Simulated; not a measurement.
Runs of the program on CaSi2. The structure is trigonal, space group P-3m1 (No. 164). The conventional cell has a = 3.850 Å, b = 3.850 Å, c = 5.200 Å, α = 90.00°, β = 90.00°, γ = 120.00°. Ca (site symmetry -3m) has 6 Si at 3.04 Å as nearest neighbours. Si (site symmetry 3m) has 3 Si at 2.45 Å as nearest neighbours. Measurements of this composition are mostly on another form, of space group No. 166.

```tsv
task	level	cell	k mesh	cutoff (eV)	smearing	points for each segment of the path	mesh quality	gap on the mesh (eV)	pressure (GPa)	largest force (eV/Å)
single point	PBE	as given	8 × 8 × 5	420	gaussian 0.018 eV	-	not flagged	none	-1.2	0.82
band structure	BLYP	as given	8 × 8 × 5	420	fermi-dirac 0.05 eV	14	not flagged	none	1.4	(a)
band structure	revPBE	as given	8 × 8 × 5	420	fermi-dirac 0.05 eV	14	not flagged	none	0.0	(b)
single point	PBE	as given	8 × 8 × 5	420	gaussian 0.012 eV	-	not flagged	none	-1.2	0.82
single point	PBE	as given	8 × 8 × 5	420	gaussian 0.014 eV	-	not flagged	none	-1.2	0.82
relaxation of cell and atoms	RPBE	relaxed	8 × 8 × 5	420	fermi-dirac 0.05 eV	-	not flagged	-	0.0	-
single point	PBE	as given	8 × 8 × 5	420	gaussian 0.02 eV	-	not flagged	none	-1.2	0.82
single point	PBE	as given	8 × 8 × 5	420	gaussian 0.019 eV	-	not flagged	none	-1.2	0.82
single point	PBE	as given	8 × 8 × 5	420	gaussian 0.023 eV	-	not flagged	none	-1.2	0.82
single point	PBE	as given	8 × 8 × 5	420	gaussian 0.015 eV	-	not flagged	none	-1.2	0.82
single point	PBE	as given	8 × 8 × 5	420	gaussian 0.016 eV	-	not flagged	none	-1.2	0.82
band structure	r2SCANh	as given	4 × 4 × 3	500	fermi-dirac 0.05 eV	4	coarse	-	-1.5	1.00
```

Alike in all rows: potentials or basis built-in PAW; no spin polarisation.

Q: Estimate the missing entries.

A: (a) 0.72; (b) 0.87.

Caveats: some runs use coarse meshes; the PAW data sets come from PBE, with cores solved anew for the run's functional, which leaves a small shift of forces and pressure (some runs); the plane-wave basis is chosen anew once the cell has moved, so the energies of steps on either side of that aren't comparable (some runs); forces of over 1 eV/Å show positions far from the minimum, so gaps and moduli don't describe the material at rest (some runs); the thresholds are loose for stress (some runs).

A gap of «none» marks a metal or a gap under the smearing width.

Wall times with 3 atoms in the input: PBE single point (8 runs), 0.77 to 1.1 s each; revPBE band structure, 1.9 s; BLYP band structure, 2 s; RPBE cell relaxation, 6.1 s; r2SCANh band structure, 86 s. They ran on 2 threads of Intel Xeon Platinum 8488C (Sapphire Rapids). Launch command: `dft run input.yaml --threads 2 --pin off --max-ram 5632MiB --backend cpu --events-out ev --progress --plain --runs-dir out`. Each time covers all that its run computed. The hosts were shared, and the program was a development build.
